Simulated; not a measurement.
CdCO3 (R-3c): the band gap by level of theory

All numbers come from an electronic-structure code. Calculated for a static, non-magnetic cell.

The cell is a 10-atom cell of CdCO3 started from a crystallographic database; cell and atoms were relaxed with r2SCAN. It is trigonal, R-3c (No. 167); conventional cell a = 4.945 Å, c = 16.300 Å, 11.50 Å³ an atom. Cd is surrounded by 6 O at 2.30 Å; C is surrounded by 3 O at 1.29 Å; O is surrounded by 1 C at 1.29 Å and 2 Cd at 2.30 Å.

```yaml
crystal:
  lattice:
    - [2.47236, 1.42742, 5.43335]
    - [-2.47236, 1.42742, 5.43335]
    - [0.00000, -2.85484, 5.43335]
  atoms:
    - { symbol: Cd, position: [0.00000, 0.00000, 0.00000] }
    - { symbol: Cd, position: [0.50000, 0.50000, 0.50000] }
    - { symbol: C, position: [0.25000, 0.25000, 0.25000] }
    - { symbol: C, position: [0.75000, 0.75000, 0.75000] }
    - { symbol: O, position: [0.51005, 0.98995, 0.25000] }
    - { symbol: O, position: [0.25000, 0.51005, 0.98995] }
    - { symbol: O, position: [0.98995, 0.25000, 0.51005] }
    - { symbol: O, position: [0.48995, 0.01005, 0.75000] }
    - { symbol: O, position: [0.75000, 0.48995, 0.01005] }
    - { symbol: O, position: [0.01005, 0.75000, 0.48995] }
```

Relaxed lattice by functional, symmetry kept:
```tsv
functional	k mesh	a (Å)	c (Å)	volume (Å³/atom)
PBE	6×6×6	4.999	16.637	12.00
r2SCAN	6×6×6	4.945	16.300	11.50
PBEsol	6×6×6	4.942	16.193	11.42
LDA	6×6×6	4.900	15.743	10.91
```

Band edges at fixed r2SCAN geometry:
```csv
level,k mesh,gap (eV),kind,edges,least direct gap (eV),rough cost
LDA,6×6×6,2.69,indirect,F → Γ,3.65,9 core-seconds
PBE,6×6×6,2.88,indirect,F → Γ,3.83,14 core-seconds
r2SCAN,6×6×6,3.46,indirect,F → Γ,4.39,19 core-seconds
HSE06,4×4×4,4.74,indirect,F → Γ,5.62,4 core-minutes
DDH-PBE0,4×4×4,6.02,indirect,F → Γ,6.88,6 core-minutes
PBE0,4×4×4,5.49,indirect,F → Γ,6.37,5 core-minutes
```
PBE: smearing of 0.02 eV; the others have fixed occupations.
Wave cutoffs: 420 eV, 500 eV (r2SCAN). Set aside, since their points miss a band edge that the other levels read or their mesh is too coarse: LC-ωPBE.
Costs come from shared machines and give only the order; PBE's includes the band path. The runs had 4 threads of Intel(R) Xeon(R) 6975P-C (Granite Rapids), on a shared host.

HSE06 gives an indirect gap of 4.74 eV, from F to Γ; the least direct gap is 5.62 eV at Γ.

r2SCAN covers 31 % of the step from PBE to HSE06, while HSE06 needs about 13 times r2SCAN's cost (on a coarser mesh). All these functionals give a gap of the same kind, indirect.

r2SCAN (ground state on 6×6×6): ε∞: 3.39 along x and y, 2.62 along z. Born charges, averaged over directions: Cd +2.53, C +2.34, O -1.62 e. PBE (ground state on 6×6×6): ε∞: 3.64 along x and y, 2.76 along z. Born charges, averaged over directions: Cd +2.57, C +2.32, O -1.63 e.

On the PBEsol cell (a = 4.942 Å, c = 16.193 Å), with PBEsol: All optical modes at Γ are real, from 90 to 1383 cm⁻¹ without the longitudinal term; this says nothing of other wave vectors. With the long-range field the highest mode reaches 1520 cm⁻¹. The electronic dielectric tensor ε∞ is 3.72 along x and y, 2.81 along z. With the ions relaxed, ε⁰ is 10.1 along x and y, 11.2 along z. Born charges, averaged over directions: Cd +2.56, C +2.33, O -1.63 e.

The runs are scalar-relativistic, without spin-orbit coupling.

The meshes of the hybrids are coarse, so their gaps aren't converged to the digits shown.

The PAW potentials are those of the set soft_1; totals can't be set beside those of other sets.
